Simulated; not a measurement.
# YbP, one cell by several methods

```
Yb P
1.0
     0.00000    2.77575    2.77575
     2.77575    0.00000    2.77575
     2.77575    2.77575    0.00000
Yb P
1 1
Cartesian
  2.7757 2.7757 2.7757
  0.0000 0.0000 0.0000
```

Atoms are numbered in the order listed.

The cell is COD entry 1539819, as deposited and not checked against the literature; nothing was relaxed.

Where the f shell is localised, expect the real compound to differ from this run without U.

No spin–orbit coupling, which matters for the heavy atoms here.

Methods: DFT, PBE, PAW with the program's default frozen-core files, scalar-relativistic; DFT, PBE, all-electron PAW with datasets made for the crystal, scalar-relativistic; DFT, PBE, all-electron LAPW, scalar-relativistic.

For PAW: a Γ-centred 13×13×13 k mesh, Fermi–Dirac smearing of 0.03 eV, cutoff 420 eV, no spin polarisation. The crystal-made all-electron datasets (AE datasets) take a cutoff of 300 eV at this cell. LAPW targets a basis error of 0.25 meV/atom. The runs share mesh, smearing and spin set-up. Plane-wave (PAW) pressures include the program's estimate of the Pulay term.

Stress and pressure are positive in compression.

Levels count from the Fermi level.

| quantity | PAW | AE datasets | LAPW |
| --- | --- | --- | --- |
| pressure (GPa) | 2.40 | 2.39 | 2.39 |
| highest filled level at L (eV) | -0.292 | -0.294 | -0.294 |
| lowest empty level at L (eV) | 4.952 | 4.951 | 4.951 |
| highest filled level at U (eV) | -0.060 | -0.060 | -0.060 |
| lowest empty level at U (eV) | 2.565 | 2.566 | 2.566 |
| highest filled level at X (eV) | -0.283 | -0.285 | -0.285 |
| lowest empty level at X (eV) | 0.430 | 0.430 | 0.430 |

PAW's pressure differs from the LAPW value by about 0.01 GPa or less.

Time and hardware: 3 timed runs behind this (inputs of 2 atoms) needed 19 to 60 s of wall time each, on one thread (processor not recorded). Launch command: `dft run input.yaml --threads 1 --pin off --max-ram 3072MiB --backend cpu --events-out ev --progress --plain --runs-dir out`. The program was a development build.
